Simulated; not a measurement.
**MnPt3: the effect of functional**

The system is MnPt3.

```xyz
4
Lattice="3.8738 0.0000 0.0000 0.0000 3.8738 0.0000 0.0000 0.0000 3.8738" Properties=species:S:1:pos:R:3 pbc="T T T"
Pt    1.9369    1.9369    0.0000
Pt    1.9369    0.0000    1.9369
Pt    0.0000    1.9369    1.9369
Mn    0.0000    0.0000    0.0000
```

The cell isn't the ideal one: volume scaled by 0.98.

Alike in all runs:

| Quantity | Value |
| --- | --- |
| Program | unnamed code |
| Task | single point |
| Potentials or basis | built-in PAW |
| k mesh | 7 × 7 × 7 |
| Occupations | fermi-dirac, width 0.05 eV |
| Spin | collinear spin, ferromagnetic start |
| Starting moments | [0.0, 0.0, 0.0, 4.0] μB |

```csv
functional,cutoff,pressure (GPa),moment (μB)
LDA,420 eV (not typed: the program's choice for these potentials),-6.1,4.14
PBEsol,420 eV (not typed: the program's choice for these potentials),?,?
r2SCAN,500 eV (not typed: the program's choice for these potentials),6.3,4.40
```

Question: What does the run with functional PBEsol give?

Answer: Pressure 0.0 GPa; moment 4.20 μB.

Caveats: the PAW data sets come from PBE, with cores solved anew for the run's functional, which leaves a small shift of forces and pressure; the magnetic or orbital state may not be the lowest (some runs).

Runs at the PBE level aren't shown here.

Wall-clock times with 4 atoms in the input: PBEsol single point, 6.9 s; LDA single point, 7.2 s; r2SCAN single point, 22 s. They ran on one thread of Intel Xeon at 2.3 GHz. Launch command: `dft run input.yaml --threads 1 --pin off --max-ram 3584MiB --backend cpu --events-out ev --progress --plain --runs-dir out`. Each time covers all that its run computed. The hosts were shared, and the program was a development build.
